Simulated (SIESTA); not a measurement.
Cu3N:

```
Cu N
1.0
     3.80700    0.00000    0.00000
     0.00000    3.80700    0.00000
     0.00000    0.00000    3.80700
Cu N
3 1
Direct
  0.00000 0.00000 0.50000
  0.00000 0.50000 0.00000
  0.50000 0.00000 0.00000
  0.00000 0.00000 0.00000
```

- Program: SIESTA 5.4.2
- Task: relaxation of cell and atoms
- Functional: LDA
- Potentials or basis: PseudoDojo 0.4 standard (LDA files)
- Basis: DZP (energy shift 0.002 Ry)
- Grid cutoff: 800 Ry
- Energy shift: 0.002 Ry
- k mesh: 7 × 7 × 7
- Occupations: fermi-dirac, width 0.05 eV
- Spin: no spin polarisation

At the start: pressure -7.1 GPa; volume 13.79 Å³/atom.

Q: How do energy, volume and symmetry change on relaxing?

A: Over 6 steps the energy falls by 17.1 meV/atom and the volume is 13.07 Å³/atom (-5.3 %); space group Pm-3m (No. 221, to 0.05 Å).

The path:
```
step  energy change (eV)  largest force (eV/Å)  pressure (GPa)  volume (Å³)
   1              0.0000                0.0000           -7.11        55.18
   2             -0.0141                0.0000           -6.42        54.84
   3             -0.0678                0.0000            0.73        52.02
   4             -0.0683                0.0000           -0.31        52.37
   5             -0.0684                0.0000            0.13        52.22
   6             -0.0684                0.0000           -0.04        52.28
```

Final structure:
```cif
data_structure
_symmetry_space_group_name_H-M 'P 1'
_symmetry_Int_Tables_number 1
_cell_length_a 3.7391
_cell_length_b 3.7391
_cell_length_c 3.7391
_cell_angle_alpha 90.000
_cell_angle_beta 90.000
_cell_angle_gamma 90.000
_cell_volume 52.28
loop_
_atom_site_label
_atom_site_type_symbol
_atom_site_fract_x
_atom_site_fract_y
_atom_site_fract_z
_atom_site_occupancy
Cu1 Cu 0.00000 0.00000 0.50000 1
Cu2 Cu 0.00000 0.50000 0.00000 1
Cu3 Cu 0.50000 0.00000 0.00000 1
N1 N 0.00000 0.00000 0.00000 1
```

Caveat: semicore shells carry a single zeta, which can move pressures by several GPa and volumes by a few percent; the basis of atomic orbitals isn't converged, which shifts pressures, moduli and gaps.

The LDA cell relaxation behind this (4 atoms in its input) took 5.1 min on one thread of Arm Neoverse V1. Command: `siesta < Cu3N.fdf > Cu3N.out 2>&1`. The host was shared with other jobs, which can slow a run.
